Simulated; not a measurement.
Strain response of InP

These are results of DFT PBE, scalar-relativistic, plane waves, PAW, not measurements. (420 eV cutoff, 8×8×6 k-mesh, Gaussian smearing of 0.02 eV, no spin polarisation)

Starting point, cell and atoms relaxed:

```
CELL_PARAMETERS angstrom
2.97989 2.97989 0.00000
-2.97989 2.97989 0.00000
0.00000 0.00000 5.95979
ATOMIC_POSITIONS crystal
In 0.00000 0.00000 0.00000
In 0.50000 0.50000 0.50000
P 0.50000 0.00000 0.75000
P 0.00000 0.50000 0.25000
```

Deformation: shear that moves c along a by the strain times its height over the a-b plane, the cell held and the atoms relaxed, all within the symmetry that the strain leaves. Energies are extrapolated to zero smearing. Gaps are Kohn–Sham gaps over the whole zone.

```tsv
strain (%)	ΔE (meV/atom)	a (Å)	b (Å)	c (Å)	gap (eV)
+0.0	0.0	4.214	4.214	5.960	0.44
+2.0	1.4	4.214	4.214	5.961	0.38
+4.0	5.5	4.214	4.214	5.965	0.32
+6.0	12.3	4.214	4.214	5.971	0.25
+8.0	21.7	4.214	4.214	5.979	0.19
+12.0	48.3	4.214	4.214	6.003	0.14
```

Problem. What stiffness (1/V) d²E/dε² at zero strain does a cubic fit over all points give?

Solution. A cubic fit gives (1/V) d²E/dε² = 42 GPa at zero strain (the shear constant for this plane and direction).

Time and hardware: 12 of the runs behind this (inputs of 4 atoms) needed 6.4 to 48 s of wall time each (median 32 s), on one thread of Intel Xeon 6975P-C (Granite Rapids). Among them: PBE single point, 6.4 s; PBE relaxation (5 runs), 33 to 48 s each. The times give a sense of scale, and aren't a controlled comparison. The hosts were shared, and the program was a development build.
